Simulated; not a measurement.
Band structure of BePd

```
Be Pd
1.0
     2.81300    0.00000    0.00000
     0.00000    2.81300    0.00000
     0.00000    0.00000    2.81300
Be Pd
1 1
Cartesian
  0.0000 0.0000 0.0000
  1.4065 1.4065 1.4065
```

Atom numbers follow the list: Be1, Pd2.

The cell is COD entry 9008808, as deposited and not checked against the literature; nothing was relaxed.

Spin polarisation is left out, and whether a magnetic state lies lower isn't shown here.

Theory: DFT, PBE, all-electron LAPW, Dirac equation with spin-orbit coupling.

Sampling and basis: a Γ-centred 12×12×12 k mesh, Fermi–Dirac smearing of 0.08 eV, basis error target 1 meV/atom, no spin polarisation.

Points in fractions of the reciprocal vectors of this cell: Γ (0, 0, 0), X (0, 0.5, 0), M (0.5, 0.5, 0), R (0.5, 0.5, 0.5). The path joins them by straight lines in the order Γ–X–M–Γ–R–X–R–M; legs that retrace an earlier one aren't tabulated. Energies are in eV from the Fermi level.

Is there a gap?

none: bands cross the Fermi level, a metal.

List the levels between -20 and 6.5 eV at the symmetry points.


Γ: -9.67 (×2), -5.61 (×4), -2.44 (×4), -2.13 (×2), 5.19 (×2), 5.42 (×4)
X: -7.02 (×2), -5.14 (×2), -4.72 (×2), -3.99 (×2), -3.80 (×2), -2.18 (×2), -0.02 (×2)
M: -6.87 (×2), -4.90 (×2), -3.43 (×2), -3.27 (×2), -1.99 (×2), -1.75 (×2), -1.29 (×2), 5.50 (×2), 5.98 (×2)
R: -6.47 (×4), -6.29 (×2), -1.23 (×4), 4.67 (×2), 5.16 (×2), 5.85 (×4)

The run behind this (2 atoms in its input) took 2 min on one thread of Arm Neoverse V1, with a peak memory of 0.56 GiB. Command: `dft run input.yaml --threads 1 --pin off --max-ram 2048MiB --backend cpu --events-out ev --progress --plain --runs-dir out`. The host was shared, so the time is rough. The program was a development build.
